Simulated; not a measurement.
TaRu:

```
Ta Ru
1.0
     1.65412   -2.34161    0.00000
     1.65412    2.34161    0.00000
     0.00000    0.00000    4.16242
Ta Ru
1 1
Direct
  0.50000 0.50000 0.50000
  0.00000 0.00000 0.00000
```

The cell comes from a database or a generator and needn't be the stable form of this composition.

```yaml
Program: an electronic-structure code
Task: relaxation of cell and atoms
Functional: LDA
Potentials_or_basis: built-in PAW
Cutoff: "420 eV (not typed: the program's choice for these potentials)"
k_mesh: 10 × 10 × 7
Occupations: fermi-dirac, width 0.05 eV
Spin: no spin polarisation
```

At the start: volume 16.12 Å³/atom.

Task: Where does the relaxation end?

Result: It ends after 22 steps and the volume is 15.18 Å³/atom (-5.9 %); space group P4/mmm (No. 123, to 0.05 Å).

Step by step:
| step | energy change (eV) | largest force (eV/Å) | volume (Å³) |
| --- | --- | --- | --- |
| 1 | 0.0000 | 0.0000 | 32.24 |
| 2 | -0.0067 | 0.0000 | 28.79 |
| 3 | -0.0861 | 0.0000 | 30.57 |
| 4 | -0.0871 | 0.0000 | 30.43 |
| 5 | -0.0872 | 0.0000 | 30.40 |
| 6 | -0.0878 | 0.0000 | 30.38 |
| 7 | -0.0905 | 0.0000 | 30.34 |
| 8 | -0.1111 | 0.0000 | 30.10 |
| 9 | -0.1718 | 0.0000 | 30.02 |
| 10 | -0.2665 | 0.0000 | 29.95 |
| 11 | -0.3547 | 0.0000 | 29.76 |
| 12 | -0.3616 | 0.0000 | 30.37 |
| 13 | -0.3730 | 0.0000 | 30.16 |
| 14 | -0.3732 | 0.0000 | 30.15 |
| 15 | -0.3732 | 0.0000 | 30.15 |
| 16 | -0.4216 | 0.0000 | 30.15 |
| 17 | -0.4365 | 0.0000 | 30.16 |
| 18 | -0.4375 | 0.0000 | 30.55 |
| 19 | -0.4388 | 0.0000 | 30.35 |
| 20 | -0.4389 | 0.0000 | 30.35 |
| 21 | -0.4389 | 0.0000 | 30.35 |
| 22 | -0.4389 | 0.0000 | 30.35 |

Final structure:
```
CELL_PARAMETERS angstrom
2.11464 -2.11482 0.00000
2.11464 2.11482 0.00000
0.00000 0.00000 3.39336
ATOMIC_POSITIONS crystal
Ta 0.50000 0.50000 0.50000
Ru 0.00000 0.00000 0.00000
```

Caveat: the plane-wave basis is chosen anew once the cell has moved, so the energies of steps on either side of that aren't comparable; the PAW data sets come from PBE, with cores solved anew for the run's functional, which leaves a small shift of forces and pressure.

Time and hardware: the LDA cell relaxation behind this (2 atoms in its input) needed 53 s (wall time) on 2 threads of Arm Neoverse V1, with a peak memory of 0.37 GiB. Command: `dft run input.yaml --threads 2 --pin off --max-ram 5632MiB --backend cpu --events-out ev --progress --plain --runs-dir out`. The host was shared with other jobs. The program was a development build.
